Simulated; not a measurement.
# NbMoW (Fmm2): reference runs

Aim: a first look at NbMoW with PBEsol, on the cell as given and on a disturbed one.

Everything below comes from runs of the program. Logs are shortened: lines on timing, memory, paths and dates and some standing lists are left out, and cuts for length are marked.

### 1 The crystal as given

It takes space group Fmm2 (No. 42, orthorhombic). Conventional cell: a = 3.209 Å, b = 4.546 Å, c = 13.616 Å, α = 90.00°, β = 90.00°, γ = 90.00°. W (site symmetry mm2) is surrounded by 2 Mo at 2.70 Å and 4 W at 2.78 Å and 2 Nb at 2.82 Å. Around Mo (site symmetry mm2) lie 2 W at 2.70 Å and 4 Mo at 2.78 Å and 2 Nb at 2.81 Å. Nb (site symmetry mm2) has 4 Nb at 2.78 Å and 2 Mo at 2.81 Å and 2 W at 2.82 Å as nearest neighbours.

The cell comes from a database or a generator and needn't be the stable form of this composition.

### 2 Single point, PBEsol

The input, input.yaml:

```yaml
crystal:
  lattice:
    - [0.0, 2.27316204, 6.80817098]
    - [1.60428321, 0.0, 6.80817098]
    - [1.60428321, 2.27316204, 0.0]
  atoms:
    - { symbol: W, position: [0.66307042, 0.66307042, 0.33692958] }
    - { symbol: Mo, position: [0.00325105, 0.00325105, 0.99674895] }
    - { symbol: Nb, position: [0.33367754, 0.33367754, 0.66632246] }
hamiltonian:
  xc: pbesol
  pseudopotentials: { kind: paw }
kpoints:
  mp_grid: { grid: [10, 10, 10] }
scf:
  occupations: { method: fermi_dirac, width: 0.05 }
output:
  forces: true
  stress: true
  eigenvalues: true
  write_density: true
  write_potential: true
  elf: true
  volumetric_format: npy
```

Potentials or basis: built-in PAW.

Command:

```console
dft run input.yaml --threads 2 --pin off --max-ram 5632MiB --backend cpu --events-out ev --progress --plain --runs-dir out
```

The program printed:

```text
Warning: RAYON_NUM_THREADS=2 ignored (pool sized by the plan → 2); use --threads N
basis.fft_grid_basis auto: the FFT boxes are laid along the combinations [[1, -1, 0], [0, 1, 0], [0, 0, 1]] of the cell's own vectors, 2.782, 6.995 and 2.782 Å long. The dense box has 20×48×20 points. Along the cell's own vectors, as sized, it would have 48×48×20, 2.40 times as many. basis.fft_grid_basis: typed keeps the cell's own vectors: state it where this run's energies or levels are differenced outside the engine with another run's, or held beside a run that keeps those vectors. Those combinations have planes normal to reciprocal vector 3, as the cell's own vectors have. Each planar average written beside output.write_density, output.write_potential has a row for each plane of the box: 20. The volumetric files lie along those combinations, not along the cell's own vectors: a cube or XSF file states them, and fields.json those of NumPy files.
Engine: dft, aarch64-unknown-linux-gnu
Pseudopotentials: kind: paw
Pseudopotential: W, paw, valence charge 14, recommended cutoff 420 eV (normal), W.paw
Pseudopotential: Mo, paw, valence charge 14, recommended cutoff 420 eV (normal), Mo.paw
Pseudopotential: Nb, paw, valence charge 13, recommended cutoff 420 eV (normal), Nb.paw
Functional definition: PBEsol
  exchange = pbesol_x
  correlation = pbesol_c
Crystal: 3 atoms, lattice volume = 49.656 Å³
Basis set: ecut = 420 eV, 965 PW (Γ), FFT grids on a1−a2, a2, a3, exchange–correlation on 40×96×40 points (8 copies of the dense FFT grid, shifted against one another)
Bands: 25, of which v1, the nominal top of the filled ones, is band 21 counted from 1 (20 counted from 0)
Symmetry: 4 space group operations
Space group: Fmm2 (ITA 42), of the structure as read, at distance tolerance 3.7e-5 Å
k-points: 171 of 1000 (time reversal used)
Non-local potential: W, projectors of the file, l = 0: 3, l = 1: 2, l = 2: 2, l = 3: 1
Non-local potential: Mo, projectors of the file, l = 0: 3, l = 1: 2, l = 2: 2, l = 3: 1
Non-local potential: Nb, projectors of the file, l = 0: 3, l = 1: 2, l = 2: 2, l = 3: 1
PAW form: soft (Blöchl's): semilocal exchange-correlation on the pseudo side does not see the compensation charge
PAW frozen core: W, regenerated for the run's functional, and the local potential with it (the file was generated under x = pbe(κ = 0.804, μ = 0.2195149727645171), c = pbe(β = 0.06672455060314922))
PAW frozen core: Mo, regenerated for the run's functional, and the local potential with it (the file was generated under x = pbe(κ = 0.804, μ = 0.2195149727645171), c = pbe(β = 0.06672455060314922))
PAW frozen core: Nb, regenerated for the run's functional, and the local potential with it (the file was generated under x = pbe(κ = 0.804, μ = 0.2195149727645171), c = pbe(β = 0.06672455060314922))
PAW one-centre angular grid: W, 590 points (default); XC on 64 Gauss nodes
PAW one-centre angular grid: Mo, 590 points (default); XC on 64 Gauss nodes
PAW one-centre angular grid: Nb, 590 points (default); XC on 64 Gauss nodes
Initial density: superposition of atomic densities (neutral atoms: chi_scale 0, normalization atom), corrected by the library's trained network
Initial wavefunctions: pseudopotential atomic-orbital guess
Functional: x = pbesol(κ = 0.804, μ = 0.12345679012345678), c = pbesol(β = 0.046)
SCF iter   1: F=—  HF=-19649.681651 eV  |F-HF|=—  |Δ(HF+E_count)|=         —  Δρ=7.96e-3  dr2=1.24e-1  ethr=1.77e-3  ⟨swp⟩=5.1  Hψ=17806  notcnv=0
preconditioner: auto → Kerker (q_TF=auto, 2.643 Å⁻¹)  [metal: Δε(μ)=0.000 eV  Ē_g=4.509 eV  σ=0.050 eV  W_gap=0.00  n_scr=12 (ndim 8)  ℏωp=21.7 eV  f_vac=0.000  D(μ)=1.55/eV (n_scr^D=4)]
SCF iter   2: F=—  HF=-19649.673527 eV  |F-HF|=—  |Δ(HF+E_count)|=   8.12e-3  Δρ=3.88e-3  dr2=3.31e-2  ethr=3.03e-4  ⟨swp⟩=1.0  Hψ=5647  notcnv=0
SCF iter   3: F=—  HF=-19649.670610 eV  |F-HF|=—  |Δ(HF+E_count)|=   2.92e-3  Δρ=5.39e-4  dr2=4.00e-4  ethr=8.07e-5  ⟨swp⟩=1.4  Hψ=4391  notcnv=0  defer=1
SCF iter   4: F=—  HF=-19649.670498 eV  |F-HF|=—  |Δ(HF+E_count)|=   1.13e-4  Δρ=1.16e-4  dr2=3.25e-5  ethr=9.74e-7  ⟨swp⟩=2.2  Hψ=5793  notcnv=0  defer=1
SCF iter   5: F=—  HF=-19649.670498 eV  |F-HF|=—  |Δ(HF+E_count)|=   1.38e-7  Δρ=3.32e-5  dr2=1.07e-6  ethr=7.92e-8  ⟨swp⟩=2.1  Hψ=5136  notcnv=0  defer=8
SCF iter   6: F=-19649.670497 eV  HF=-19649.670498 eV  |F-HF|=6.44e-9  |Δ(HF+E_count)|=   1.35e-7  Δρ=4.77e-6  dr2=1.16e-8  ethr=2.44e-10  ⟨swp⟩=9.4  Hψ=28284  notcnv=0
SCF 1 converged in 6 iterations: F = -19649.670497 eV  dr2 = 1.16e-8
SCF converged after 6 iterations
Free energy (F): -19649.670497 eV
Harris-Foulkes:  -19649.670498 eV  (|F-HF|=6.44e-9)
Internal energy: -19649.658102 eV  (E = F + TS)
E sigma→0 (E₀):  -19649.664300 eV
Entropy (-TS):   -0.012395 eV (-4.132 meV/atom)
Fermi energy:    19.930139 eV
--- Per-component energies (eV) ---
  E_band       = -218.387898
  E_kinetic    = 1284.684821
  E_local      = -2129.887002  (includes V_loc(G=0)·N_el)
  E_nonlocal   = 269.065344
  E_hartree    = 708.883320
  E_xc         = -621.737502
  E_vxc        = -679.154814  (∫ρ·V_xc dr)
  E_paw        = -14597.408103  (= ΣΔE_a)
  E_vpaw       = -380.862548  (= ΣTr[D̂ρ^β])
  E_aug_tail   = -0.000021  (compensation charges beyond the density's cutoff)
  E_ewald      = -4563.878760
  E_core_change = 0.619800  (= ΣΔE_core)
  E_smearing   = -0.012395  (= −TS)
  E_closure    = -0.000000  (closes the sum)
  Σ components = -19649.670497   (vs F -19649.670497, Δ=0.00e0)
--- Forces (eV/Å), atoms counted from 1 ---
  atom   1  W      0.00000000     0.00000000     0.17250838
  atom   2  Mo     0.00000000     0.00000000    -0.15146839
  atom   3  Nb     0.00000000     0.00000000    -0.02103450
  max |Σ_I F_I| component: 5.49e-6 eV/Å
--- Stress (GPa, compression-positive) ---
       -7.191114       0.000000       0.000000
        0.000000      -6.979669       0.000000
        0.000000       0.000000      -7.107670
  P = ⅓ Tr σ = -7.0928 GPa (-70.928 kbar)
--- Band table (eV; the first three rows and the last of 171) ---
  k-point 0: bands = ["-53.6857", "-40.7360", "-34.3069", "-18.0078", "-17.6111", "-17.4076", "-14.8398", "-14.4515", "-14.2756", "-10.4511", "-9.8379", "-9.5901", "12.2480", "14.9506", "15.7718", "17.3513", "18.0756", "19.2865", "19.3402", "19.3902", "19.5686", "19.8443", "21.7895", "21.9494", "22.3358"]
  k-point 1: bands = ["-53.6803", "-40.7258", "-34.2908", "-17.9971", "-17.6600", "-17.4464", "-14.8281", "-14.5012", "-14.3143", "-10.4377", "-9.9157", "-9.6465", "12.5914", "15.2553", "16.0652", "17.3888", "18.1132", "18.8107", "19.1973", "19.3474", "19.4399", "19.8110", "21.6237", "21.8072", "22.2539"]
  k-point 2: bands = ["-53.6663", "-40.6992", "-34.2483", "-17.9694", "-17.8357", "-17.4949", "-14.8003", "-14.6848", "-14.3567", "-10.4017", "-10.1970", "-9.7065", "13.5037", "15.8931", "16.5778", "17.4007", "18.0422", "18.3331", "18.6420", "19.0031", "19.1461", "20.7186", "21.3992", "21.6734", "22.1639"]
  k-point 170: bands = ["-53.6857", "-40.7360", "-34.3069", "-18.0119", "-17.6112", "-17.4076", "-14.8289", "-14.4512", "-14.2756", "-10.4614", "-9.8383", "-9.5901", "12.7602", "14.4318", "15.3014", "17.1709", "18.5974", "19.0605", "19.1906", "19.3228", "19.9495", "21.1596", "21.3774", "21.7368", "21.9259"]
```

It took 11 s on 2 threads of Arm Neoverse V2, shared host; peak memory 0.49 GiB.

Results:

| Item | Value |
| --- | --- |
| Free energy | -19649.6705 eV |
| Pressure | -7.1 GPa |
| Largest force | 0.173 eV/Å |
| Band gap on the k mesh | none (metal or under the smearing width) |

Forces in eV/Å, atoms in the order of the input:
```
W    0.000  0.000  0.173
Mo   0.000  0.000 -0.151
Nb   0.000  0.000 -0.021
```

Caveat: the PAW data sets come from PBE, with cores solved anew for the run's functional, which leaves a small shift of forces and pressure.

### 3 Single point, PBEsol (atoms moved at random, drawn with an rms of 0.05 Å)

The input, input.yaml:

```yaml
crystal:
  lattice:
    - [0.0, 2.27316204, 6.80817098]
    - [1.60428321, 0.0, 6.80817098]
    - [1.60428321, 2.27316204, 0.0]
  atoms:
    - { symbol: W, position: [0.649585, 0.679474, 0.329054] }
    - { symbol: Mo, position: [-0.001729, 0.014129, 0.98707] }
    - { symbol: Nb, position: [0.32892, 0.337704, 0.673562] }
hamiltonian:
  xc: pbesol
  pseudopotentials: { kind: paw }
kpoints:
  mp_grid: { grid: [10, 10, 10] }
scf:
  occupations: { method: fermi_dirac, width: 0.05 }
output:
  forces: true
  stress: true
  eigenvalues: true
```

Potentials or basis: built-in PAW.

Command:

```console
dft run input.yaml --threads 2 --pin off --max-ram 5632MiB --backend cpu --events-out ev --progress --plain --runs-dir out
```

Run time: 24 s. Hardware: 2 threads of Arm Neoverse V2, shared host; peak memory 0.79 GiB.

It converged, with:

```
Free energy            : -19649.6519 eV
Pressure               : -6.6 GPa
Largest force          : 0.522 eV/Å
Band gap on the k mesh : none (metal or under the smearing width)
```

Forces in eV/Å, atoms in the order of the input:
```
W   -0.023  0.238  0.159
Mo   0.070  0.031 -0.516
Nb  -0.048 -0.269  0.358
```

Stress tensor (GPa, compression positive):
```
-6.82 -0.01 -0.08
-0.01 -6.66  0.06
-0.08  0.06 -6.48
```

Levels at points of the mesh, in eV from the Fermi level:
```tsv
k point	band 18	band 19	band 20	band 21	band 22	band 23	band 24	band 25
(0.00, 0.00, 0.00)	-0.69	-0.66	-0.49	-0.37	-0.04	1.86	2.02	2.40
(0.00, 0.00, -0.50)	-2.06	-0.58	-0.39	1.69	1.85	2.30	2.77	3.11
(0.00, -0.50, 0.00)	-2.07	-0.59	-0.37	1.69	1.86	2.29	2.75	3.12
(0.00, -0.50, -0.50)	-1.39	-1.05	-0.87	0.89	1.29	4.30	5.12	5.18
(-0.50, 0.00, 0.00)	-2.01	-0.63	-0.34	1.72	1.85	2.26	2.65	3.28
(-0.50, 0.00, -0.50)	-2.72	1.68	1.69	1.83	2.22	2.43	2.87	3.35
(-0.50, -0.50, 0.00)	-0.89	-0.75	-0.60	-0.02	1.26	1.45	1.81	1.99
(-0.50, -0.50, -0.50)	-2.02	-0.64	-0.32	1.72	1.86	2.26	2.63	3.29
```

Caveat: the PAW data sets come from PBE, with cores solved anew for the run's functional, which leaves a small shift of forces and pressure. Spin-orbit coupling is left out, which matters for the levels of W.
